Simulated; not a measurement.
## TiZn₂O₄ — 49Ti NMR of the central transition

Cell: a computed structure from the Materials Project (it need not be an observed phase), taken as it stands.

```xyz
28
Lattice="6.0760 0.0000 0.0000 0.0000 6.0760 0.0000 0.0000 0.0000 8.5156" Properties=species:S:1:pos:R:3 pbc="T T T"
Ti    3.0380    1.4538    0.0000
Ti    4.6221    3.0380    2.1289
Ti    1.4538    3.0380    6.3867
Ti    3.0380    4.6221    4.2578
Zn    1.5357    1.5357    3.1934
Zn    4.5402    1.5357    5.3223
Zn    1.5357    4.5402    1.0645
Zn    4.5402    4.5402    7.4512
Zn    0.0000    1.4880    0.0000
Zn    4.5880    0.0000    2.1289
Zn    1.4880    0.0000    6.3867
Zn    0.0000    4.5880    4.2578
O     5.9172    4.4615    2.1232
O     1.6145    5.9172    4.2521
O     4.4615    0.1588    8.5099
O     5.9172    1.6145    2.1346
O     0.1588    4.4615    6.3924
O     0.1588    1.6145    6.3810
O     4.4615    5.9172    4.2635
O     1.6145    0.1588    0.0057
O     3.1244    1.6182    1.9754
O     4.4578    3.1244    4.1043
O     1.6182    2.9516    8.3621
O     3.1244    4.4578    2.2824
O     2.9516    1.6182    6.5402
O     2.9516    4.4578    6.2332
O     1.6182    3.1244    4.4113
O     4.4578    2.9516    0.1535
```

Atoms are numbered from 1 in the order listed; like atoms form one site, named after its first atom.

Method: Kohn–Sham DFT, r2SCAN, plane waves and PAW, scalar-relativistic, 500 eV cutoff, Γ-centred 4×4×3 k-points, Fermi–Dirac smearing 0.02 eV.

49Ti has I = 7/2 and Q = 247.0 mb (Pyykkö 2018); at 28.2 T its Larmor frequency is ν₀ = 67.8 MHz. Only the quadrupole interaction is simulated: positions count from each site's isotropic chemical shift, and J coupling is left out, as are shift anisotropy and dipolar coupling, which fast spinning averages.

Problem. What does the 49Ti spectrum (fast magic-angle spinning) show for each site?

Solution. 

| site | first shell | C_Q (MHz) | η | P_Q (MHz) | δ_QIS (ppm) | breadth (kHz) |
| --- | --- | --- | --- | --- | --- | --- |
| Ti | 6 O at 1.92–2.07 Å | -3.17 | 0.29 | 3.21 | -5.72 | 0.887 |

δ_QIS = −(ν_Q²/30ν₀²)[I(I+1) − 3/4](1 + η²/3) × 10⁶ ppm with ν_Q = 3|C_Q|/[2I(2I−1)]; it falls as 1/B₀² in ppm, and the breadth as 1/B₀ in kHz.

At this cell the r2SCAN pressure is -7 GPa, so with r2SCAN the cell would shrink if it were relaxed. The entry's cell may itself be off.

Hardware: 1 thread of Arm Neoverse V1 (aarch64; 8 cores open to the job, memory cap 2.5 GiB, no GPU), a shared host with a load of 0.3 a core. Wall time 3.6 min, CPU time 3.6 min, peak memory 1.3 GiB.
